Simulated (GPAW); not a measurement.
MgTe:

```
Te Mg
1.0
     0.00000    3.23200    3.23200
     3.23200    0.00000    3.23200
     3.23200    3.23200    0.00000
Te Mg
1 1
Direct
  0.25000 0.25000 0.25000
  0.00000 0.00000 0.00000
```

The cell comes from a database or a generator and needn't be the stable form of this composition.

| Quantity | Value |
| --- | --- |
| Program | GPAW 26.7.0 |
| Task | relaxation of cell and atoms |
| Functional | RPBE |
| Dispersion | D3(BJ)+ATM |
| Potentials or basis | the program's PAW data sets (release 1.2.1) made for this functional |
| Cutoff | 800 eV |
| Basis | pw |
| k mesh | 7 × 7 × 7 |
| Occupations | fermi-dirac, width 0.05 eV |
| Spin | no spin polarisation |

At the start: pressure -5.1 GPa; volume 33.76 Å³/atom.

**Question.** Where does the relaxation end?

**Answer.** Over 4 steps the energy falls by 77.9 meV/atom and the volume is 29.47 Å³/atom (-12.7 %); space group F-43m (No. 216, to 0.05 Å).

Step by step:
| step | energy change (eV) | largest force (eV/Å) | pressure (GPa) | volume (Å³) |
| --- | --- | --- | --- | --- |
| 1 | 0.0000 | 0.0000 | -5.13 | 67.52 |
| 2 | -0.0463 | 0.0000 | -4.46 | 65.98 |
| 3 | -0.1531 | 0.0000 | 0.87 | 57.81 |
| 4 | -0.1557 | 0.0000 | -0.09 | 58.93 |

Final structure:
```
Te Mg
1.0
     0.00000    3.08871    3.08871
     3.08871    0.00000    3.08871
     3.08871    3.08871    0.00000
Te Mg
1 1
Direct
  0.25000 0.25000 0.25000
  0.00000 0.00000 0.00000
```

Caveat: the real-space grid changes only in steps as the cell moves.

Time and hardware: the GPAW run behind this (2 atoms in its input) took 82 s (wall time) on one thread of Arm Neoverse V1. The host was shared, so the time is rough.
